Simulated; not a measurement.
The system is PtS.

```xyz
4
Lattice="3.4945 0.0000 0.0000 0.0000 3.4945 0.0000 0.0000 0.0000 6.1163" Properties=species:S:1:pos:R:3 pbc="T T T"
Pt    0.0000    1.7472    0.0000
Pt    1.7472    0.0000    3.0581
S     0.0000    0.0000    1.5291
S     0.0000    0.0000    4.5872
```

The cell comes from a database or a generator and needn't be the stable form of this composition.

Base run:

| Property | Result |
| --- | --- |
| Program | unnamed code |
| Functional | PBEsol |
| Potentials or basis | built-in PAW |
| Cutoff | 420 eV |
| Density cutoff | 1680 eV |
| k mesh | 8 × 8 × 5 |
| Occupations | fermi-dirac, width 0.05 eV |
| Spin | no spin polarisation |

Its results: band gap on the k mesh 0.42 eV, direct; pressure -3.0 GPa.

**Question.** After a change of settings the same cell gave: band gap on the k mesh 0.47 eV, direct; pressure 10.4 GPa. Which change was it?
A. k mesh from 8 × 8 × 5 to 6 × 6 × 4; spin from no spin polarisation to spin-orbit coupling, no magnetisation; potential files from those of the base run to others of the same set
B. functional from PBEsol to BLYP
C. functional from PBEsol to LDA
D. functional from PBEsol to r2SCAN; cutoff from 420 eV to 500 eV; density cutoff from 1680 eV to 2000 eV

**Answer.** B.

BLYP binds less tightly than PBEsol, so the same cell stands under more pressure.

Caveats: spin-orbit coupling is left out, which moves the levels of the heavy elements; the PAW data sets come from PBE, with cores solved anew for the run's functional, which leaves a small shift of forces and pressure; the potentials were made for another functional, which shifts forces and pressure (some runs).

Not every run made on this cell is shown here.

Time and hardware: 8 timed runs behind this (inputs of 4 atoms) took 8.7 s to 6.7 min of wall time each (median 46 s), on 1 to 2 threads of various AMD EPYC and Intel Xeon processors, plus one NVIDIA H100 GPU for 2 of the runs. For example: LDA band structure, 8.7 s on one thread; BLYP band structure, 9.3 s on one thread; r2SCAN band structure, 30 s on 2 threads; PBEsol band structure with spin-orbit coupling, 86 s on one thread. Each time covers all that its run computed. The hosts were shared, and the program was a development build.
